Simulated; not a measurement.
**LaTe: frozen-core PAW against all-electron methods**

```
La Te
1.0
     0.00000    3.21100    3.21100
     3.21100    0.00000    3.21100
     3.21100    3.21100    0.00000
La Te
1 1
Direct
  0.00000 0.00000 0.00000
  0.50450 0.50450 0.50450
```

Atom numbers follow the list: La1, Te2.

The cell is COD entry 1537884, as deposited and not checked against the literature; nothing was relaxed. The listed cell was then made from it by scaling, straining or moving an atom.

Spin–orbit coupling is left out, though it moves levels of the heavy atoms by tenths of an eV or more.

All numbers are computed: DFT, PBE, PAW with the program's default frozen-core files, scalar-relativistic; DFT, PBE, all-electron PAW with datasets made for the crystal, scalar-relativistic; DFT, PBE, all-electron LAPW, scalar-relativistic.

For PAW: a Γ-centred 10×10×10 k mesh, Fermi–Dirac smearing of 0.08 eV, cutoff 420 eV, no spin polarisation. The crystal-made all-electron datasets (AE datasets) take a cutoff of 260 eV at this cell. LAPW targets a basis error of 1 meV/atom. The runs share mesh, smearing and spin set-up. Plane-wave (PAW) pressures include the program's estimate of the Pulay term.

Stress and pressure are positive in compression.

The change that made this cell: atom 2 (Te) moved by (0.0289, 0.0289, 0.0289) Å.

```tsv
quantity	PAW	AE datasets	LAPW
pressure (GPa)	1.88	1.90	1.90
force on La1, x (eV/Å)	0.167	0.167	0.167
force on Te2, x (eV/Å)	-0.167	-0.167	-0.167
```

Run times: 3 timed runs behind this (inputs of 2 atoms) took 22 to 58 s of wall time each, on one thread of Arm Neoverse V1. Launch command: `dft run input.yaml --threads 1 --pin off --max-ram 2048MiB --backend cpu --events-out ev --progress --plain --runs-dir out`. The hosts were shared with other jobs. The program was a development build.
